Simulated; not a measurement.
# PaO: equation of state, part 2 of 2

Aim: scale the cell of PaO up and down at fixed shape and fractional positions, and get the equilibrium volume and bulk modulus with LAPW, PAW and all-electron datasets made for the crystal.

DFT PBE; a database cell (COD). «Crystal datasets» are all-electron PAW datasets made for this crystal. The steps go on from the part before.

## 7. Volume × 1.03, LAPW

Input file input.yaml:

```yaml
crystal:
  lattice:
    - [0.0, 2.4856708919, 2.4856708919]
    - [2.4856708919, 0.0, 2.4856708919]
    - [2.4856708919, 2.4856708919, 0.0]
  atoms:
    - { symbol: Pa, position: [0.5, 0.5, 0.5] }
    - { symbol: O, position: [0.0, 0.0, 0.0] }
kpoints:
  mp_grid: { grid: [9, 9, 9] }
scf:
  occupations: { method: fermi_dirac, width: 0.03 }
hamiltonian:
  xc: pbe
  pseudopotentials: { kind: all_electron, lapw: { basis_error: 0.00025 } }
output:
  forces: true
  stress: true
  eigenvalues: true
```

Standard output, cut to the lines that bear on the results:

```text
LAPW: plane waves up to 9.312 Å⁻¹, error target 2.5e-4 eV per atom; small_component_spin mean_spin; O in spheres of 1.088 Å, 8 of its electrons in bands, Dirac shells []; Pa in spheres of 1.398 Å, 45 of its electrons in bands, Dirac shells []
band count auto-derived: 36 (N_el = 53.0; filled up to band 27; 32 by the electrons, moments and atoms)
[...]
Pseudopotentials: kind: all_electron
Pseudopotential: Pa, LAPW, valence charge 45, Koelling and Harmon's equation, gaussian nucleus
Pseudopotential: O, LAPW, valence charge 8, Koelling and Harmon's equation, gaussian nucleus
Functional definition: PBE
[...]
Crystal: 2 atoms, lattice volume = 30.716 Å³
Basis set: ecut = 330.38146780935466 eV, 411 PW (Γ), exchange–correlation at level 2
Bands: 36, of which v1, the nominal top of the filled ones, is band 27 counted from 1 (26 counted from 0)
Symmetry: 48 space group operations
[...]
SCF iter   1: F=—  HF=-741952.792945 eV  |F-HF|=—  |Δ(HF+E_count)|=         —  Δρ=1.01e-1  dr2=4.50e0  ethr=8.50e-3  ⟨swp⟩=2.0  Hψ=7448  notcnv=0
[...]
the basis was enlarged: its passes take 761.0 KiB over the memory plan, 1 of 1 planned eigensolver slots
[...]
SCF iter  11: F=-741949.297359 eV  HF=-741949.297359 eV  |F-HF|=4.82e-8  |Δ(HF+E_count)|=   1.87e-8  Δρ=6.26e-6  dr2=1.74e-8  ethr=2.76e-10  ⟨swp⟩=2.1  Hψ=3626  notcnv=0
[...]
SCF converged after 11 iterations
Free energy (F): -741949.297359 eV
[...]
E sigma→0 (E₀):  -741949.291896 eV
Entropy (-TS):   -0.010926 eV (-5.463 meV/atom)
Fermi energy:    25.269847 eV
[...]
--- Forces (eV/Å), atoms counted from 1 ---
  atom   1  Pa    -0.00000000     0.00000000     0.00000000
  atom   2  O      0.00000000    -0.00000000     0.00000000
[...]
--- Stress (GPa, compression-positive) ---
       -3.754813      -0.000000       0.000000
       -0.000000      -3.754813       0.000000
        0.000000       0.000000      -3.754813
  P = ⅓ Tr σ = -3.7548 GPa (-37.548 kbar)
--- Band table (eV; the first three rows and the last of 35) ---
[...]
```

It took 15 s on 1 thread, shared host.

Read from it: pressure -3.75 GPa; no gap.

## 8. Volume × 1.03, PAW

Edit input.yaml of step 7 so:

```diff
@@ -14,3 +14,3 @@
   xc: pbe
-  pseudopotentials: { kind: all_electron, lapw: { basis_error: 0.00025 } }
+  pseudopotentials: { kind: paw }
 output:
@@ -19 +19,2 @@
   eigenvalues: true
+  efg: { contact_densities: true }
```

Standard output, cut to the lines that bear on the results:

```text
band count auto-derived: 19 (N_el = 19.0; filled up to band 10; 14 by the electrons, moments and atoms)
Pa: output.efg is read without spin–orbit coupling, which moves field gradients at and beside such atoms by some per cent and up to a factor of two; PAW files take it under magnetization.noncollinear and magnetization.spin_orbit
[...]
[... 4 set-up lines as earlier in the session ...]
[...]
Crystal: 2 atoms, lattice volume = 30.716 Å³
Basis set: ecut = 420 eV, 609 PW (Γ), exchange–correlation on 48×48×48 points (8 copies of the dense FFT grid, shifted against one another)
Bands: 19, of which v1, the nominal top of the filled ones, is band 10 counted from 1 (9 counted from 0)
[... 1 set-up line as earlier in the session ...]
[...]
  atom   1  Pa     0.00000000    -0.00000000     0.00000000
  atom   2  O     -0.00000000     0.00000000    -0.00000000
[...]
--- Stress (GPa, compression-positive) ---
       -3.758389      -0.000000       0.000000
       -0.000000      -3.758389      -0.000000
        0.000000      -0.000000      -3.758389
  P = ⅓ Tr σ = -3.7584 GPa (-37.584 kbar)
--- PAW observables at the nuclei: V_zz in 10²¹ V/m², potentials from the cell's mean, atoms counted from 1 ---
  atom   1  Pa V_zz =    -0.000000   η = 0.0000   by run symmetry: forbidden
            electrostatic potential = -20821.452014 V   contact ρ = 33737681.251618 e/Å³
  atom   2  O  V_zz =    +0.000000   η = 0.0000   by run symmetry: forbidden
            electrostatic potential = -636.413607 V   contact ρ = 2158.668262 e/Å³
--- Band table (eV; the first three rows and the last of 35) ---
  k-point 0: bands = ["-22.7620", "-1.1314", "1.5959", "1.5959", "1.5959", "13.5480", "13.5480", "13.5480", "18.6856", "18.7396", "19.8291", "19.8291", "19.8291", "21.2766", "21.2766", "21.2766", "21.7398", "21.7398", "21.7398"]
[...]
```

Wall time 4.6 s (1 thread, shared host).

Result: pressure -3.76 GPa; no gap.

## 9. Volume × 1.06, LAPW

Input file input.yaml:

```yaml
crystal:
  lattice:
    - [0.0, 2.5095730398, 2.5095730398]
    - [2.5095730398, 0.0, 2.5095730398]
    - [2.5095730398, 2.5095730398, 0.0]
  atoms:
    - { symbol: Pa, position: [0.5, 0.5, 0.5] }
    - { symbol: O, position: [0.0, 0.0, 0.0] }
kpoints:
  mp_grid: { grid: [9, 9, 9] }
scf:
  occupations: { method: fermi_dirac, width: 0.03 }
hamiltonian:
  xc: pbe
  pseudopotentials: { kind: all_electron, lapw: { basis_error: 0.00025 } }
output:
  forces: true
  stress: true
  eigenvalues: true
```

Standard output, cut to the lines that bear on the results:

```text
LAPW: plane waves up to 9.214 Å⁻¹, error target 2.5e-4 eV per atom; small_component_spin mean_spin; O in spheres of 1.099 Å, 8 of its electrons in bands, Dirac shells []; Pa in spheres of 1.410 Å, 45 of its electrons in bands, Dirac shells []
band count auto-derived: 36 (N_el = 53.0; filled up to band 27; 32 by the electrons, moments and atoms)
[...]
[... 4 set-up lines as earlier in the session ...]
[...]
Crystal: 2 atoms, lattice volume = 31.610 Å³
Basis set: ecut = 323.47679420069517 eV, 411 PW (Γ), exchange–correlation at level 2
Bands: 36, of which v1, the nominal top of the filled ones, is band 27 counted from 1 (26 counted from 0)
[... 1 set-up line as earlier in the session ...]
[...]
SCF iter   1: F=—  HF=-741952.794772 eV  |F-HF|=—  |Δ(HF+E_count)|=         —  Δρ=9.99e-2  dr2=4.61e0  ethr=8.70e-3  ⟨swp⟩=2.0  Hψ=7445  notcnv=0
[...]
the basis was enlarged: its passes take 932.1 KiB over the memory plan, 1 of 1 planned eigensolver slots
[...]
SCF iter  11: F=-741949.262288 eV  HF=-741949.262288 eV  |F-HF|=4.77e-8  |Δ(HF+E_count)|=   1.56e-8  Δρ=5.98e-6  dr2=1.56e-8  ethr=2.88e-10  ⟨swp⟩=2.1  Hψ=3633  notcnv=0
[...]
SCF converged after 11 iterations
Free energy (F): -741949.262288 eV
[...]
E sigma→0 (E₀):  -741949.256557 eV
Entropy (-TS):   -0.011461 eV (-5.730 meV/atom)
Fermi energy:    24.524126 eV
[...]
--- Forces (eV/Å), atoms counted from 1 ---
  atom   1  Pa    -0.00000000     0.00000000     0.00000000
  atom   2  O      0.00000000    -0.00000000    -0.00000000
[...]
--- Stress (GPa, compression-positive) ---
       -8.665838      -0.000000      -0.000000
       -0.000000      -8.665838       0.000000
       -0.000000       0.000000      -8.665838
  P = ⅓ Tr σ = -8.6658 GPa (-86.658 kbar)
--- Band table (eV; the first three rows and the last of 35) ---
[...]
```

It took 14 s on 1 thread, shared host.

Result: pressure -8.67 GPa; no gap.

## 10. Volume × 1.06, PAW

Edit input.yaml of step 9 so:

```diff
@@ -14,3 +14,3 @@
   xc: pbe
-  pseudopotentials: { kind: all_electron, lapw: { basis_error: 0.00025 } }
+  pseudopotentials: { kind: paw }
 output:
@@ -19 +19,2 @@
   eigenvalues: true
+  efg: { contact_densities: true }
```

Standard output, cut to the lines that bear on the results:

```text
band count auto-derived: 19 (N_el = 19.0; filled up to band 10; 14 by the electrons, moments and atoms)
Pa: output.efg is read without spin–orbit coupling, which moves field gradients at and beside such atoms by some per cent and up to a factor of two; PAW files take it under magnetization.noncollinear and magnetization.spin_orbit
[...]
[... 4 set-up lines as earlier in the session ...]
[...]
Crystal: 2 atoms, lattice volume = 31.610 Å³
Basis set: ecut = 420 eV, 609 PW (Γ), exchange–correlation on 48×48×48 points (8 copies of the dense FFT grid, shifted against one another)
Bands: 19, of which v1, the nominal top of the filled ones, is band 10 counted from 1 (9 counted from 0)
[... 1 set-up line as earlier in the session ...]
[...]
  atom   1  Pa     0.00000000    -0.00000000     0.00000000
  atom   2  O     -0.00000000     0.00000000     0.00000000
[...]
--- Stress (GPa, compression-positive) ---
       -8.675580       0.000000       0.000000
        0.000000      -8.675580       0.000000
       -0.000000      -0.000000      -8.675580
  P = ⅓ Tr σ = -8.6756 GPa (-86.756 kbar)
--- PAW observables at the nuclei: V_zz in 10²¹ V/m², potentials from the cell's mean, atoms counted from 1 ---
  atom   1  Pa V_zz =    -0.000000   η = 0.0000   by run symmetry: forbidden
            electrostatic potential = -20820.632276 V   contact ρ = 33737666.670627 e/Å³
  atom   2  O  V_zz =    +0.000000   η = 0.0000   by run symmetry: forbidden
            electrostatic potential = -635.689717 V   contact ρ = 2158.692734 e/Å³
--- Band table (eV; the first three rows and the last of 35) ---
  k-point 0: bands = ["-23.3647", "-1.5863", "0.9298", "0.9298", "0.9298", "13.0854", "13.0854", "13.0854", "17.9451", "18.2003", "19.2628", "19.2628", "19.2628", "20.6013", "20.6013", "20.6013", "21.0334", "21.0334", "21.0334"]
[...]
```

It took 3 s on 1 thread, shared host.

Result: pressure -8.68 GPa; no gap.

## 11. Volume × 1.06, crystal datasets

Edit input.yaml of step 10 so:

```diff
@@ -14,3 +14,3 @@
   xc: pbe
-  pseudopotentials: { kind: paw }
+  pseudopotentials: { kind: all_electron, datasets: crystal }
 output:
```

Standard output, cut to the lines that bear on the results:

```text
[...]
band count auto-derived: 22 (N_el = 19.0; filled up to band 10; 14 by the electrons, moments and atoms)
Pa: output.efg is read without spin–orbit coupling, which moves field gradients at and beside such atoms by some per cent and up to a factor of two; PAW files take it under magnetization.noncollinear and magnetization.spin_orbit
[...]
[... 1 set-up line as earlier in the session ...]
Pseudopotential: Pa, paw, valence charge 23, recommended cutoff 300 eV (normal), Koelling and Harmon's equation, gaussian nucleus
Pseudopotential: O, paw, valence charge 6, recommended cutoff 300 eV (normal), Koelling and Harmon's equation, gaussian nucleus
[... 1 set-up line as earlier in the session ...]
[...]
Crystal: 2 atoms, lattice volume = 31.610 Å³
Basis set: ecut = 300 eV, 339 PW (Γ), exchange–correlation on 48×48×48 points (8 copies of the dense FFT grid, shifted against one another)
[...]
--- Stress (GPa, compression-positive) ---
       -8.666531       0.000000       0.000000
        0.000000      -8.666531       0.000000
       -0.000000       0.000000      -8.666531
  P = ⅓ Tr σ = -8.6665 GPa (-86.665 kbar)
  It holds what live shells' own plane waves past their cutoff add
--- PAW observables at the nuclei: V_zz in 10²¹ V/m², potentials from the cell's mean, atoms counted from 1 ---
  atom   1  Pa V_zz =    -0.000000   η = 0.0000   by run symmetry: forbidden
            electrostatic potential = -20820.672621 V   contact ρ = 33706818.351917 e/Å³
  atom   2  O  V_zz =    -0.000000   η = 0.0000   by run symmetry: forbidden
            electrostatic potential = -635.741504 V   contact ρ = 2159.220875 e/Å³
--- Band table (eV; the first three rows and the last of 35) ---
  k-point 0: bands = ["-17.9608", "3.8186", "6.3338", "6.3338", "6.3338", "18.4891", "18.4891", "18.4891", "23.3490", "23.6038", "24.6641", "24.6641", "24.6641", "26.0047", "26.0047", "26.0047", "26.4369", "26.4369", "26.4369", "27.6235"]
[...]
```

Run time: 7 s. Hardware: 1 thread, shared host.

In short: pressure -8.67 GPa; no gap.

## 12. Fits

The rows at scale 1 come from earlier runs of the unscaled cell with the same settings.

| method | volume (Å³/atom) | F above the lowest (meV/atom) | pressure (GPa) |
| --- | --- | --- | --- |
| LAPW | 14.023 | 44.5 | 15.37 |
| LAPW | 14.463 | 13.2 | 7.67 |
| LAPW | 14.911 | 0.0 | 1.95 |
| LAPW | 15.358 | 2.7 | -3.75 |
| LAPW | 15.805 | 20.2 | -8.67 |
| PAW | 14.023 | 44.5 | 15.38 |
| PAW | 14.463 | 13.3 | 7.68 |
| PAW | 14.911 | 0.0 | 1.96 |
| PAW | 15.358 | 2.7 | -3.76 |
| PAW | 15.805 | 20.2 | -8.68 |
| crystal datasets | 14.023 | – | 15.37 |
| crystal datasets | 14.911 | – | 1.95 |
| crystal datasets | 15.805 | – | -8.67 |

## 13. Results

This closing draws on all 2 parts.

| quantity | value |
| --- | --- |
| equilibrium volume (LAPW) | 15.041 Å³/atom |
| bulk modulus (LAPW) | 190 GPa |
| its pressure derivative (LAPW) | 3.8 |
| equilibrium volume (PAW) | 15.041 Å³/atom |
| bulk modulus (PAW) | 191 GPa |
| its pressure derivative (PAW) | 3.8 |

By LAPW, the pressure vanishes at 15.04 Å³/atom (+0.9 % from the starting cell) and the bulk modulus there is 190 GPa (Birch-Murnaghan, third order). PAW's volume lies less than 0.01 % and its modulus +0.1 % from LAPW's. No thermal or zero-point expansion is included. Spin-orbit coupling is left out, though the cell holds Pa; in elements this heavy it can shift bands and gaps by tenths of an eV. The 5f states are treated without spin polarisation or U, which may not suit them. PaO has an odd count of electrons, so a run without spin can force a false metal and spoil its energy.
